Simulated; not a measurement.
This script drives the program's Python interface.

`inte.cif`
```cif
data_InTe
_cell_length_a 4.355778
_cell_length_b 4.355778
_cell_length_c 4.355778
_cell_angle_alpha 60.00000
_cell_angle_beta 60.00000
_cell_angle_gamma 60.00000
_symmetry_space_group_name_H-M 'P 1'
_symmetry_Int_Tables_number 1
loop_
_symmetry_equiv_pos_as_xyz
'x, y, z'
loop_
_atom_site_label
_atom_site_type_symbol
_atom_site_fract_x
_atom_site_fract_y
_atom_site_fract_z
In1 In    0.000000    0.000000    0.000000
Te2 Te    0.500000    0.500000    0.500000
```

The script, `inte.py`:
```python
"""A slab of InTe in an electric field."""

import logging
import sys
import warnings

import dft as az
from ase.build import surface
from ase.io import read
import numpy as np
import pandas as pd

logging.basicConfig(stream=sys.stdout, format="%(name)s: %(message)s")
log = logging.getLogger("inte")
log.setLevel(logging.INFO)


def main() -> None:
    warnings.simplefilter("ignore", az.DeckWarning)

    atoms = read("inte.cif")
    # Miller indices count the vectors of the cell as typed
    rows = []
    for value in [-0.1, -0.05, 0.0, 0.05, 0.1]:
        slab = surface(atoms, (1, 0, 0), 2, vacuum=8.0)
        slab.pbc = True
        calc = (
            az.Crystal.from_ase(slab).calculation()
            .scf(lower_state_search="standard")
            .occupations(az.OccupationsMethod.METHFESSEL_PAXTON, width=0.1)
            .basis(380, density_ratio=6)
            .functional(az.Functional.LDA)
            .kpoints(5, 5, 1)
            .electric_field(axis=3, dipole_correction=True, amplitude=value)
        )
        r = calc.run().report
        face = r["work_function"]
        rows.append((value, len(slab), r["free_energy_ev"], face["dipole_moment_e_ang"], face.get("phi_plus_ev"), face.get("phi_minus_ev")))

    print(pd.DataFrame(rows, columns=["field (V/A)", "atoms", "F (eV)", "dipole (e A)", "phi upper (eV)", "phi lower (eV)"]).round(4).to_string(index=False))
    log.info(f"induced dipole per field: {np.polyfit([row[0] for row in rows], [row[3] for row in rows], 1)[0]:.3f} e A^2/V")


if __name__ == "__main__":
    main()
```

It is started by `python inte.py`. How long does it take on 1 thread of Arm Neoverse V1, with other jobs on the host, and how much memory does it need?

It took about 31 s, with a peak of 0.65 GiB, for 5 runs of the engine.

```console
$ python inte.py
 field (V/A)  atoms      F (eV)  dipole (e A)  phi upper (eV)  phi lower (eV)
       -0.10      4 -24568.5610       -0.2008             NaN             NaN
       -0.05      4 -24568.5519       -0.1644             NaN             NaN
        0.00      4 -24568.5446       -0.1278          5.3833          3.9759
        0.05      4 -24568.5391       -0.0915             NaN             NaN
        0.10      4 -24568.5354       -0.0550             NaN             NaN
inte: induced dipole per field: 0.729 e A^2/V
```

What to keep in mind:
- These settings explore the input space; cutoff and mesh may be short of convergence.
- The cutoff lies under the one recommended for these potentials.
- Cold and Methfessel-Paxton smearing aren't meant for a gap as narrow as their width.
- In a slab with a gap the Fermi level, and so this work function, hangs on the smearing.
- The structure is a deposited one; some such entries were measured under pressure or heat, so a shift against it needn't be the functional's error alone.
- The slabs are thin, unrelaxed cuts of the structure as given, on a modest mesh, so the surface energy isn't converged; Miller indices refer to the cell as typed, and unlike faces give only a mean.
- The script silences the warnings on its input, which a real study should read.
